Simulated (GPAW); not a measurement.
Here is a GPAW 26.7.0 calculation.

File run.py:

```python
import spglib
from ase import Atoms
from ase.eos import EquationOfState
from ase.io import Trajectory, read
from ase.units import GPa
from gpaw import GPAW, PW

atoms = read('GaN.cif')
cell, positions, numbers = spglib.find_primitive(
    (atoms.cell[:], atoms.get_scaled_positions(), atoms.numbers), symprec=1e-4)
atoms = Atoms(numbers, cell=cell, scaled_positions=positions, pbc=True)

traj = Trajectory('eos.traj', 'w')
volumes, energies = [], []
for x in [0.94, 0.96, 0.98, 1.0, 1.02, 1.04, 1.06]:
    a = atoms.copy()
    a.set_cell(atoms.cell * x**(1 / 3), scale_atoms=True)
    calc = GPAW(mode=PW(800),
                xc={'name': 'vdW-DF2', 'backend': 'libvdwxc'},
                kpts={'size': (10, 10, 10), 'gamma': True},
                occupations={'name': 'fermi-dirac', 'width': 0.05},
                nbands=11,
                convergence={'density': 1e-05, 'energy': 1e-05},
                maxiter=150,
                txt=f'eos-{x:.2f}.txt')
    a.calc = calc
    energies.append(a.get_potential_energy(force_consistent=True))
    volumes.append(a.get_volume())
    calc.write(f'eos-{x:.2f}.gpw')
    traj.write(a)
    print(f'{x:.2f} {volumes[-1]:10.4f} A^3 {energies[-1]:14.6f} eV', flush=True)

v0, e0, B = EquationOfState(volumes, energies, eos='birchmurnaghan').fit()
print(f'V0 = {v0:.4f} A^3, E0 = {e0:.6f} eV, B0 = {B / GPa:.2f} GPa')
```

File GaN.cif:

```cif
data_GaN
_cell_length_a 4.50700122
_cell_length_b 4.50700122
_cell_length_c 4.50700122
_cell_angle_alpha 90.00000000
_cell_angle_beta 90.00000000
_cell_angle_gamma 90.00000000
_space_group_name_H-M_alt 'F-43m'
_space_group_name_Hall 'F -4 2 3'
_space_group_IT_number 216
loop_
_space_group_symop_operation_xyz
'x,y,z'
'y,-x,-z'
'-x,-y,z'
'-y,x,-z'
'x,-y,-z'
'y,x,z'
'-x,y,-z'
'-y,-x,z'
'z,x,y'
'-z,y,-x'
'z,-x,-y'
'-z,-y,x'
'-z,x,-y'
'z,y,x'
'-z,-x,y'
'z,-y,-x'
'y,z,x'
'-x,-z,y'
'-y,z,-x'
'x,-z,-y'
'-y,-z,x'
'x,z,y'
'y,-z,-x'
'-x,z,-y'
'x,y+1/2,z+1/2'
'y,-x+1/2,-z+1/2'
'-x,-y+1/2,z+1/2'
'-y,x+1/2,-z+1/2'
'x,-y+1/2,-z+1/2'
'y,x+1/2,z+1/2'
'-x,y+1/2,-z+1/2'
'-y,-x+1/2,z+1/2'
'z,x+1/2,y+1/2'
'-z,y+1/2,-x+1/2'
'z,-x+1/2,-y+1/2'
'-z,-y+1/2,x+1/2'
'-z,x+1/2,-y+1/2'
'z,y+1/2,x+1/2'
'-z,-x+1/2,y+1/2'
'z,-y+1/2,-x+1/2'
'y,z+1/2,x+1/2'
'-x,-z+1/2,y+1/2'
'-y,z+1/2,-x+1/2'
'x,-z+1/2,-y+1/2'
'-y,-z+1/2,x+1/2'
'x,z+1/2,y+1/2'
'y,-z+1/2,-x+1/2'
'-x,z+1/2,-y+1/2'
'x+1/2,y,z+1/2'
'y+1/2,-x,-z+1/2'
'-x+1/2,-y,z+1/2'
'-y+1/2,x,-z+1/2'
'x+1/2,-y,-z+1/2'
'y+1/2,x,z+1/2'
'-x+1/2,y,-z+1/2'
'-y+1/2,-x,z+1/2'
'z+1/2,x,y+1/2'
'-z+1/2,y,-x+1/2'
'z+1/2,-x,-y+1/2'
'-z+1/2,-y,x+1/2'
'-z+1/2,x,-y+1/2'
'z+1/2,y,x+1/2'
'-z+1/2,-x,y+1/2'
'z+1/2,-y,-x+1/2'
'y+1/2,z,x+1/2'
'-x+1/2,-z,y+1/2'
'-y+1/2,z,-x+1/2'
'x+1/2,-z,-y+1/2'
'-y+1/2,-z,x+1/2'
'x+1/2,z,y+1/2'
'y+1/2,-z,-x+1/2'
'-x+1/2,z,-y+1/2'
'x+1/2,y+1/2,z'
'y+1/2,-x+1/2,-z'
'-x+1/2,-y+1/2,z'
'-y+1/2,x+1/2,-z'
'x+1/2,-y+1/2,-z'
'y+1/2,x+1/2,z'
'-x+1/2,y+1/2,-z'
'-y+1/2,-x+1/2,z'
'z+1/2,x+1/2,y'
'-z+1/2,y+1/2,-x'
'z+1/2,-x+1/2,-y'
'-z+1/2,-y+1/2,x'
'-z+1/2,x+1/2,-y'
'z+1/2,y+1/2,x'
'-z+1/2,-x+1/2,y'
'z+1/2,-y+1/2,-x'
'y+1/2,z+1/2,x'
'-x+1/2,-z+1/2,y'
'-y+1/2,z+1/2,-x'
'x+1/2,-z+1/2,-y'
'-y+1/2,-z+1/2,x'
'x+1/2,z+1/2,y'
'y+1/2,-z+1/2,-x'
'-x+1/2,z+1/2,-y'
loop_
_atom_site_label
_atom_site_type_symbol
_atom_site_symmetry_multiplicity
_atom_site_Wyckoff_symbol
_atom_site_fract_x
_atom_site_fract_y
_atom_site_fract_z
_atom_site_occupancy
Ga1 Ga 4 a 0.0000000000 0.0000000000 0.0000000000 1
N1 N 4 d 0.2500000000 0.2500000000 0.7500000000 1
```

Potentials or basis: GPAW PAW data sets (gpaw-data 1.2.1), pw.

The run is started by

```sh
$ OMP_NUM_THREADS=1 python run.py
```

**Question.** What does it give for the bulk modulus?

**Answer.** 150 GPa (rough).

**Question.** Predict the equilibrium volume.

**Answer.** 12.77 Å³/atom (rough: see the caveat).

Energy against volume, from the lowest point:
```
volume (Å³/atom)  energy (meV/atom)
          10.757             194.40
          10.986             142.07
          11.215              99.01
          11.444              64.12
          11.673              36.57
          11.902              14.98
          12.131               0.00
```

Caveat: the data sets keep Ga 3d, Li 1s and Be 1s frozen, and some such compounds lay over 1.5 % in volume off other programs; the minimum lies near or beyond the end of the volumes run; the PAW data sets were made with another functional, which shifts forces and pressure a little.

Time and hardware: the vdW-DF2 equation of state behind this (2 atoms in its input) took 82 s of wall time on one thread of Intel Xeon Platinum 8488C (Sapphire Rapids). The host was shared with other jobs.
